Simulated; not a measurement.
Space group Fddd:1 (No. 70). a = 4.738 Å, b = 8.053 Å, c = 8.835 Å, α = 90.00°, β = 90.00°, γ = 90.00°
```tsv
atom	site	symmetry	x	y	z
Al	16f	.2.	0.7500	0.5790	0.2500
Ru	8b	222	0.7500	0.2500	0.2500
```

Equation of state of this Al2Ru structure (not necessarily the ground state), with shape and atoms relaxed at each volume where symmetry leaves them free. Method: DFT PBE, scalar-relativistic, plane waves, PAW.

Plane waves to 420 eV, a k mesh through Γ of 10×10×10 on the computed 6-atom cell and Gaussian smearing (0.01 eV); no spin polarisation.

| V (Å³/atom) | E − E(largest V) (meV/atom) | P (GPa) | gap on mesh (eV) |
| --- | --- | --- | --- |
| 12.361 | 70.79 | 28.23 | 0.13 |
| 12.782 | 8.51 | 19.37 | 0.12 |
| 13.203 | -32.25 | 11.83 | 0.11 |
| 13.625 | -54.73 | 5.43 | 0.10 |
| 14.046 | -61.65 | -0.01 | 0.09 |
| 14.468 | -55.36 | -4.64 | 0.08 |
| 14.889 | -37.85 | -8.56 | 0.07 |
| 15.451 | 0.00 | -12.86 | 0.05 |

**Question.** Fit a third-order Birch–Murnaghan equation to E(V).

**Answer.** V0 = 14.05 Å³/atom, B0 = 167 GPa, B0' = 4.4.

Wall times with 6 atoms in the input, where recorded: PBE cell relaxation, 22 s on 4 threads; PBE fixed-volume relaxation (7 runs), 64 s to 3.2 min each on one thread. They ran on various AMD EPYC, Arm Neoverse and Intel Xeon processors. This isn't a like-for-like benchmark. The hosts were shared, so the times are rough. The program was a development build.
